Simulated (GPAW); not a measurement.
Crystal: Sb.

```
Sb
1.0
     3.16000    0.00000    0.00000
     0.00000    3.16000    0.00000
     0.00000    0.00000    3.16000
Sb
1
Direct
  0.00000 0.00000 0.00000
```

This isn't the form of Sb at room conditions, which is rhombohedral.

* Program: GPAW 26.7.0
* Task: relaxation of cell and atoms
* Functional: PBEsol
* Potentials or basis: PAW data sets generated in the run's folder for this functional
* Cutoff: 600 eV
* Basis: pw
* k mesh: 8 × 8 × 8
* Occupations: fermi-dirac, width 0.05 eV
* Spin: no spin polarisation

At the start: pressure -4.9 GPa; volume 31.55 Å³/atom.

Task: How do energy, volume and symmetry change on relaxing?

Result: Over 4 steps the energy falls by 46.6 meV/atom and the volume is 28.75 Å³/atom (-8.9 %); space group Pm-3m (No. 221, to 0.05 Å).

The path:
```
step  energy change (eV)  largest force (eV/Å)  pressure (GPa)  volume (Å³)
   1              0.0000                0.0000           -4.91        31.55
   2             -0.0318                0.0000           -3.01        30.27
   3             -0.0462                0.0000            0.47        28.54
   4             -0.0466                0.0000           -0.03        28.75
```

Final structure:
```xyz
1
Lattice="3.0635 0.0000 0.0000 0.0000 3.0635 0.0000 0.0000 0.0000 3.0635" Properties=species:S:1:pos:R:3 pbc="T T T"
Sb    0.0000    0.0000    0.0000
```

Caveat: the real-space grid changes only in steps as the cell moves.

Timing: the PBEsol cell relaxation behind this took 18 s of wall time on one thread of AMD EPYC 9R45 (Zen 5). The host was shared with other jobs, which can slow a run.
